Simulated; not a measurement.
# Cu3Pt (Pm-3m): a series of runs

The runs below take Cu3Pt through single point, with PBE.

Everything below comes from runs of the program. Logs are shortened: lines on timing, memory, paths and dates and some standing lists are left out, and cuts for length are marked.

### 1 Starting point

It takes space group Pm-3m (No. 221, cubic). The conventional cell has a = 3.710 Å, b = 3.710 Å, c = 3.710 Å, α = 90.00°, β = 90.00°, γ = 90.00°. Pt (site symmetry m-3m) has 12 Cu at 2.62 Å as nearest neighbours. Cu (site symmetry 4/mmm) is surrounded by 4 Pt at 2.62 Å and 8 Cu at 2.62 Å.

### 2 Single point, PBE, 12.00 Å³/atom (volume scaled by 0.94)

The input, input.yaml:

```yaml
crystal:
  lattice:
    - [3.6342644633, 0.0, 0.0]
    - [0.0, 3.6342644633, 0.0]
    - [0.0, 0.0, 3.6342644633]
  atoms:
    - { symbol: Pt, position: [0.0, 0.0, 0.0] }
    - { symbol: Cu, position: [0.5, 0.5, 0.0] }
    - { symbol: Cu, position: [0.5, 0.0, 0.5] }
    - { symbol: Cu, position: [0.0, 0.5, 0.5] }
kpoints:
  mp_grid: { grid: [7, 7, 7] }
scf:
  occupations: { method: fermi_dirac, width: 0.05 }
hamiltonian:
  xc: pbe
  pseudopotentials: { kind: all_electron, lapw: { basis_error: 0.001 } }
output:
  forces: true
  stress: true
  eigenvalues: true
```

Potentials or basis: all-electron LAPW, scalar-relativistic.

Command:

```bash
dft run input.yaml --threads 2 --pin off --max-ram 6144MiB --backend cpu --events-out ev --progress --plain --runs-dir out
```

Log:

```text
Warning: RAYON_NUM_THREADS=2 ignored (pool sized by the plan → 2); use --threads N
LAPW: plane waves up to 8.976 Å⁻¹, error target 1.0e-3 eV per atom; small_component_spin mean_spin; Cu in spheres of 1.256 Å, 19 of its electrons in bands, Dirac shells []; Pt in spheres of 1.314 Å, 42 of its electrons in bands, Dirac shells [] (how accurate: hamiltonian.pseudopotentials.lapw.basis_error, Limitations)
Engine: dft, x86_64-unknown-linux-gnu
Pseudopotentials: kind: all_electron
Pseudopotential: Pt, LAPW, valence charge 42, lapw/all_electron/scalar/gaussian/Pt, Koelling and Harmon's equation, gaussian nucleus
Pseudopotential: Cu, LAPW, valence charge 19, lapw/all_electron/scalar/gaussian/Cu, Koelling and Harmon's equation, gaussian nucleus
Functional definition: PBE
  parameter kappa = 0.804
  parameter beta = 0.06672455060314922
  exchange = pbe_x(kappa = kappa, mu = beta*pi^2/3)
  correlation = pbe_c(beta = beta)
Crystal: 4 atoms, lattice volume = 48.001 Å³
Basis set: ecut = 306.93550808484696 eV, 587 PW (Γ), exchange–correlation at level 2
Bands: 60, of which v1, the nominal top of the filled ones, is band 50 counted from 1 (49 counted from 0)
Symmetry: 48 space group operations
Space group: Pm-3m (ITA 221), of the structure as read, at distance tolerance 3.6e-5 Å
k-points: 20 of 343
Non-local potential: Pt, projectors of the file, none
Non-local potential: Cu, projectors of the file, none
Initial density: superposition of atomic densities (chi_scale 0.1, normalization cell, long waves kept (reshape's long-wave potential 0.00 eV rms))
Initial wavefunctions: plane waves of lowest kinetic energy (no species holds an atomic orbital)
Functional: x = pbe(κ = 0.804, μ = 0.2195149727645171), c = pbe(β = 0.06672455060314922)
iter 1 solved again at ethr=1.04e-3 eV; its pass at ethr=1.00e-1 eV (dr2=1.03e0 eV) is discarded
SCF iter   1: F=—  HF=-636063.596411 eV  |F-HF|=—  |Δ(HF+E_count)|=         —  Δρ=5.13e-2  dr2=1.03e0  ethr=1.04e-3  ⟨swp⟩=2.0  Hψ=7901  notcnv=0
preconditioner: auto → Kerker (q_TF=auto, 3.078 Å⁻¹)  [metal: Δε(μ)=0.105 eV  Ē_g=11.565 eV  σ=0.050 eV  W_gap=0.40  n_scr=26 (ndim 8)  ℏωp=35.1 eV  f_vac=0.000  D(μ)=2.54/eV (n_scr^D=26)]
SCF iter   2: F=—  HF=-636067.848531 eV  |F-HF|=—  |Δ(HF+E_count)|=    4.25e0  Δρ=5.89e-2  dr2=2.78e0  ethr=1.04e-3  ⟨swp⟩=3.0  Hψ=4037  notcnv=0
preconditioner: auto → Resta (q_TF=auto, 3.078 Å⁻¹)  ε∞=7.4  [insulator: Δε(μ)=0.184 eV  Ē_g=13.945 eV  σ=0.050 eV  W_gap=0.52  n_scr=26 (ndim 8)  ℏωp=35.1 eV  f_vac=0.000  D(μ)=0.60/eV (n_scr^D=0)  ε∞_Penn≈7.4]
SCF iter   3: F=—  HF=-636061.270868 eV  |F-HF|=—  |Δ(HF+E_count)|=    6.58e0  Δρ=1.83e-2  dr2=2.39e-1  ethr=1.04e-3  ⟨swp⟩=2.4  Hψ=3532  notcnv=0
SCF iter   4: F=—  HF=-636060.631633 eV  |F-HF|=—  |Δ(HF+E_count)|=   6.39e-1  Δρ=1.21e-2  dr2=8.31e-2  ethr=2.42e-4  ⟨swp⟩=2.0  Hψ=3618  notcnv=0
SCF iter   5: F=—  HF=-636060.585320 eV  |F-HF|=—  |Δ(HF+E_count)|=   4.63e-2  Δρ=5.86e-3  dr2=2.61e-2  ethr=8.40e-5  ⟨swp⟩=2.0  Hψ=3602  notcnv=0
SCF iter   6: F=—  HF=-636060.569481 eV  |F-HF|=—  |Δ(HF+E_count)|=   1.58e-2  Δρ=2.97e-3  dr2=5.91e-3  ethr=2.64e-5  ⟨swp⟩=2.0  Hψ=3403  notcnv=0
iter 7 solved again at ethr=3.23e-7 eV; its pass at ethr=5.97e-6 eV (dr2=3.20e-4 eV) is discarded
SCF iter   7: F=—  HF=-636060.564264 eV  |F-HF|=—  |Δ(HF+E_count)|=   5.22e-3  Δρ=6.92e-4  dr2=3.20e-4  ethr=3.23e-7  ⟨swp⟩=2.0  Hψ=5851  notcnv=0
SCF iter   8: F=—  HF=-636060.564185 eV  |F-HF|=—  |Δ(HF+E_count)|=   7.82e-5  Δρ=2.66e-4  dr2=4.69e-5  ethr=3.23e-7  ⟨swp⟩=2.0  Hψ=3419  notcnv=0
SCF iter   9: F=—  HF=-636060.564166 eV  |F-HF|=—  |Δ(HF+E_count)|=   1.99e-5  Δρ=1.30e-4  dr2=1.14e-5  ethr=4.74e-8  ⟨swp⟩=2.0  Hψ=3419  notcnv=0
SCF iter  10: F=—  HF=-636060.564161 eV  |F-HF|=—  |Δ(HF+E_count)|=   4.59e-6  Δρ=2.59e-5  dr2=3.63e-7  ethr=1.15e-8  ⟨swp⟩=2.0  Hψ=3419  notcnv=0
SCF iter  11: F=-636060.564161 eV  HF=-636060.564161 eV  |F-HF|=3.92e-8  |Δ(HF+E_count)|=   1.10e-7  Δρ=6.87e-6  dr2=3.28e-8  ethr=3.66e-10  ⟨swp⟩=2.0  Hψ=3419  notcnv=0
SCF 1 converged in 11 iterations: F = -636060.564161 eV  dr2 = 3.28e-8
SCF converged after 11 iterations
Free energy (F): -636060.564161 eV
Harris-Foulkes:  -636060.564161 eV  (|F-HF|=3.92e-8)
Internal energy: -636060.545586 eV  (E = F + TS)
E sigma→0 (E₀):  -636060.554874 eV
Entropy (-TS):   -0.018575 eV (-4.644 meV/atom)
Fermi energy:    21.311510 eV
--- Per-component energies (eV) ---
  E_band       = -4418.085356
  E_kinetic    = 706327.729808
  E_xc         = -15219.120415
  E_electrostatic = -1327169.154979  (all electrons and nuclei)
  E_smearing   = -0.018575  (= −TS)
  E_closure    = 0.000000  (closes the sum)
  E_atoms      = -636042.815201  (free atoms, spherical and without spin; not in F)
  Σ components = -636060.564161   (vs F -636060.564161, Δ=0.00e0)
  Basis errors (estimates in eV, not in F): energy 2.3e-4 per atom: plane waves 2.0e-4 (1.0e-4 summed), levels above the bands 1.4e-124, relativity 3.5e-8, radial functions 2.5e-5, core shells 5.5e-7; eigenvalues (radial functions only) 9.0e-7; not estimated: angular momenta, meshes, grids; target (lapw.basis_error) 1.0e-3; muffin-tin radii Cu 1.256 Å, Pt 1.314 Å
--- Forces (eV/Å), atoms counted from 1 ---
  atom   1  Pt     0.00000000    -0.00000000     0.00000000
  atom   2  Cu    -0.00000000    -0.00000000     0.00000000
  atom   3  Cu    -0.00000000     0.00000000     0.00000000
  atom   4  Cu     0.00000000     0.00000000     0.00000000
  max |Σ_I F_I| component: 8.14e-31 eV/Å
--- Stress (GPa, compression-positive) ---
       15.841963       0.000000       0.000000
        0.000000      15.841963       0.000000
        0.000000       0.000000      15.841963
  P = ⅓ Tr σ = 15.8420 GPa (158.420 kbar)
--- Band table (eV; the first three rows and the last of 20) ---
  k-point 0: bands = ["-281.5195", "-281.5195", "-281.5195", "-281.5069", "-281.5069", "-91.0296", "-91.0166", "-91.0166", "-76.7473", "-48.4381", "-48.4381", "-48.4381", "-48.3945", "-48.3945", "-48.3945", "-48.3694", "-48.3694", "-48.3694", "-45.2619", "-45.2533", "-45.2533", "-45.2533", "-45.2459", "-45.2459", "-45.2459", "-30.9949", "-30.9949", "-30.9949", "11.5270", "15.3722", "15.3722", "16.3231", "16.3231", "16.3231", "16.5745", "18.4096", "18.4096", "18.4096", "19.3935", "19.3935", "19.8872", "20.0441", "20.0441", "20.0441", "20.6139", "20.6139", "21.2286", "21.2286", "21.2286", "23.0777", "23.0777", "23.0777", "28.8507", "30.7386", "30.7386", "33.1931", "33.1931", "33.1931", "35.8958", "35.8958"]
  k-point 1: bands = ["-281.5195", "-281.5195", "-281.5195", "-281.5069", "-281.5069", "-91.0290", "-91.0171", "-91.0166", "-76.7473", "-48.4362", "-48.4362", "-48.4348", "-48.3950", "-48.3950", "-48.3945", "-48.3728", "-48.3708", "-48.3708", "-45.2619", "-45.2533", "-45.2533", "-45.2533", "-45.2459", "-45.2459", "-45.2459", "-30.9971", "-30.9950", "-30.9950", "11.7944", "15.4950", "15.4996", "16.4021", "16.4194", "16.4194", "16.6477", "18.3179", "18.4794", "18.4794", "19.3163", "19.4183", "19.7385", "19.7385", "19.8142", "20.0442", "20.4234", "20.5191", "20.6677", "20.6677", "21.2181", "21.9976", "24.0029", "24.0029", "29.3367", "30.4315", "31.8025", "33.0754", "33.0754", "33.1212", "34.7009", "35.4680"]
  k-point 2: bands = ["-281.5195", "-281.5195", "-281.5195", "-281.5069", "-281.5069", "-91.0274", "-91.0187", "-91.0166", "-76.7473", "-48.4313", "-48.4313", "-48.4254", "-48.3966", "-48.3966", "-48.3947", "-48.3825", "-48.3739", "-48.3739", "-45.2619", "-45.2533", "-45.2533", "-45.2533", "-45.2460", "-45.2459", "-45.2459", "-31.0020", "-30.9951", "-30.9951", "12.5593", "15.6318", "15.8239", "16.6159", "16.7038", "16.7038", "16.8853", "18.0747", "18.6849", "18.6849", "18.9455", "18.9455", "19.1088", "19.4642", "19.6021", "19.7127", "20.0360", "20.0360", "20.0446", "20.3196", "20.5035", "21.1960", "25.6728", "25.6728", "29.6619", "29.8246", "31.7490", "31.7490", "32.5488", "33.0133", "34.9984", "36.1670"]
  k-point 19: bands = ["-281.5195", "-281.5195", "-281.5195", "-281.5069", "-281.5069", "-91.0213", "-91.0207", "-91.0207", "-76.7470", "-48.4584", "-48.4277", "-48.4276", "-48.4276", "-48.3767", "-48.3767", "-48.3718", "-48.3716", "-48.3716", "-45.2619", "-45.2533", "-45.2533", "-45.2533", "-45.2460", "-45.2460", "-45.2460", "-31.0028", "-31.0025", "-31.0025", "15.3003", "15.4189", "15.4189", "16.1456", "18.0328", "18.0328", "18.2914", "18.4210", "18.4210", "18.4400", "18.4400", "18.5143", "19.3457", "19.4202", "19.4202", "19.8920", "19.9060", "20.2509", "20.2509", "20.5092", "20.5092", "21.5178", "21.6896", "21.6896", "25.8567", "27.2748", "27.2748", "27.9944", "39.7341", "39.7341", "40.3359", "40.4876"]
```

Wall time 4.8 s (2 threads of AMD EPYC 9R45 (Zen 5), shared host); peak memory 0.51 GiB.

What came out:

* Free energy: -636060.5642 eV
* Pressure: 15.8 GPa
* Band gap on the k mesh: none (metal or under the smearing width)

### 3 Single point, PBE, 12.26 Å³/atom (volume scaled by 0.96)

Changes to input.yaml since step 2:

```diff
@@ -2,5 +2,5 @@
   lattice:
-    - [3.6342644633, 0.0, 0.0]
-    - [0.0, 3.6342644633, 0.0]
-    - [0.0, 0.0, 3.6342644633]
+    - [3.6598587183, 0.0, 0.0]
+    - [0.0, 3.6598587183, 0.0]
+    - [0.0, 0.0, 3.6598587183]
   atoms:
```

Potentials or basis: all-electron LAPW, scalar-relativistic.

Command:

```bash
dft run input.yaml --threads 2 --pin off --max-ram 6144MiB --backend cpu --events-out ev --progress --plain --runs-dir out
```

Run time: 4.7 s. Hardware: 2 threads of AMD EPYC 9R45 (Zen 5), shared host; peak memory 0.5 GiB.

The run converged. Its results:

* Free energy: -636060.6492 eV
* Pressure: 10.9 GPa
* Band gap on the k mesh: none (metal or under the smearing width)

### 4 Single point, PBE, 12.51 Å³/atom (volume scaled by 0.98)

Changes to input.yaml since step 3:

```diff
@@ -2,5 +2,5 @@
   lattice:
-    - [3.6598587183, 0.0, 0.0]
-    - [0.0, 3.6598587183, 0.0]
-    - [0.0, 0.0, 3.6598587183]
+    - [3.6850999209, 0.0, 0.0]
+    - [0.0, 3.6850999209, 0.0]
+    - [0.0, 0.0, 3.6850999209]
   atoms:
```

Command:

```bash
dft run input.yaml --threads 2 --pin off --max-ram 6144MiB --backend cpu --events-out ev --progress --plain --runs-dir out
```

It took 4.7 s on 2 threads of AMD EPYC 9R45 (Zen 5), shared host; peak memory 0.51 GiB.

The run converged. Its results:

```
Free energy            : -636060.7046 eV
Pressure               : 6.6 GPa
Band gap on the k mesh : none (metal or under the smearing width)
```

### 5 Single point, PBE, 12.77 Å³/atom

Changes to input.yaml since step 4:

```diff
@@ -2,5 +2,5 @@
   lattice:
-    - [3.6850999209, 0.0, 0.0]
-    - [0.0, 3.6850999209, 0.0]
-    - [0.0, 0.0, 3.6850999209]
+    - [3.71, 0.0, 0.0]
+    - [0.0, 3.71, 0.0]
+    - [0.0, 0.0, 3.71]
   atoms:
```

Command:

```bash
dft run input.yaml --threads 2 --pin off --max-ram 6144MiB --backend cpu --events-out ev --progress --plain --runs-dir out
```

Run time: 4.6 s. Hardware: 2 threads of AMD EPYC 9R45 (Zen 5), shared host; peak memory 0.51 GiB.

Results (log left out):

* Free energy: -636060.7339 eV
* Pressure: 2.7 GPa
* Band gap on the k mesh: none (metal or under the smearing width)

### 6 Single point, PBE, 13.02 Å³/atom (volume scaled by 1.02)

Changes to input.yaml since step 5:

```diff
@@ -2,5 +2,5 @@
   lattice:
-    - [3.71, 0.0, 0.0]
-    - [0.0, 3.71, 0.0]
-    - [0.0, 0.0, 3.71]
+    - [3.7345702525, 0.0, 0.0]
+    - [0.0, 3.7345702525, 0.0]
+    - [0.0, 0.0, 3.7345702525]
   atoms:
```

Potentials or basis: all-electron LAPW, scalar-relativistic.

Command:

```bash
dft run input.yaml --threads 2 --pin off --max-ram 6144MiB --backend cpu --events-out ev --progress --plain --runs-dir out
```

Wall time 4.8 s (2 threads of AMD EPYC 9R45 (Zen 5), shared host); peak memory 0.51 GiB.

It converged, with:

```
Free energy            : -636060.7400 eV
Pressure               : -0.7 GPa
Band gap on the k mesh : none (metal or under the smearing width)
```

### 7 Single point, PBE, 13.28 Å³/atom (volume scaled by 1.04)

Changes to input.yaml since step 6:

```diff
@@ -2,5 +2,5 @@
   lattice:
-    - [3.7345702525, 0.0, 0.0]
-    - [0.0, 3.7345702525, 0.0]
-    - [0.0, 0.0, 3.7345702525]
+    - [3.7588213882, 0.0, 0.0]
+    - [0.0, 3.7588213882, 0.0]
+    - [0.0, 0.0, 3.7588213882]
   atoms:
```

Command:

```bash
dft run input.yaml --threads 2 --pin off --max-ram 6144MiB --backend cpu --events-out ev --progress --plain --runs-dir out
```

Wall time 4.8 s (2 threads of AMD EPYC 9R45 (Zen 5), shared host); peak memory 0.5 GiB.

Results (log left out):

```
Free energy            : -636060.7255 eV
Pressure               : -3.7 GPa
Band gap on the k mesh : none (metal or under the smearing width)
```

### 8 Single point, PBE, 13.53 Å³/atom (volume scaled by 1.06)

Changes to input.yaml since step 7:

```diff
@@ -2,5 +2,5 @@
   lattice:
-    - [3.7588213882, 0.0, 0.0]
-    - [0.0, 3.7588213882, 0.0]
-    - [0.0, 0.0, 3.7588213882]
+    - [3.7827635712, 0.0, 0.0]
+    - [0.0, 3.7827635712, 0.0]
+    - [0.0, 0.0, 3.7827635712]
   atoms:
```

Command:

```bash
dft run input.yaml --threads 2 --pin off --max-ram 6144MiB --backend cpu --events-out ev --progress --plain --runs-dir out
```

It took 5.1 s on 2 threads of AMD EPYC 9R45 (Zen 5), shared host; peak memory 0.5 GiB.

Results (log left out):

- Free energy: -636060.6929 eV
- Pressure: -6.4 GPa
- Band gap on the k mesh: none (metal or under the smearing width)
